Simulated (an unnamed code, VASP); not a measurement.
**One calculation of TiPt, two programs**

```xyz
2
Lattice="3.1920 0.0000 0.0000 0.0000 3.1920 0.0000 0.0000 0.0000 3.1920" Properties=species:S:1:pos:R:3 pbc="T T T"
Pt    0.0000    0.0000    0.0000
Ti    1.5960    1.5960    1.5960
```

Alike in both runs: task band structure; functional r2SCAN; k mesh 6 × 6 × 6; occupations fermi-dirac, width 0.05 eV; no spin polarisation.

|  | VASP | unnamed code |
| --- | --- | --- |
| version | VASP 6.6.1 | unnamed code |
| potentials or method | VASP PAW PBE potentials, release 64 (Pt, Ti_sv) | unnamed-code PAW |
| plane-wave cutoff (eV) | 520 | 500 |
| valence electrons in the cell | 22 | 30 |

|  | VASP | unnamed code | unnamed code less VASP |
| --- | --- | --- | --- |
| gap on the k mesh at the Fermi level (eV) | none | none | - |
| pressure (GPa) | -5.5 | -6.0 | -0.47 |

A gap of «none» marks a metal or a gap that the smearing closes. The two sets of potentials don't hold the same shells in valence.

Caveats: spin-orbit coupling is left out, which moves the levels of the heavy elements; the PAW data sets were made with another functional, which shifts forces and pressure a little (VASP); the PAW data sets come from PBE, with cores solved anew for the run's functional, which leaves a small shift of forces and pressure (unnamed code).

Run times:

- unnamed code: 3.4 s of wall time on 2 threads of an Arm Neoverse V1, started by `dft run input.yaml --threads 2 --pin off --max-ram 5632MiB --backend cpu --events-out ev --progress --plain --runs-dir out`.

Each time is that of a single run on a host shared with other jobs, which can slow it. A run may also have computed things that aren't shown. The unnamed code was a development build.
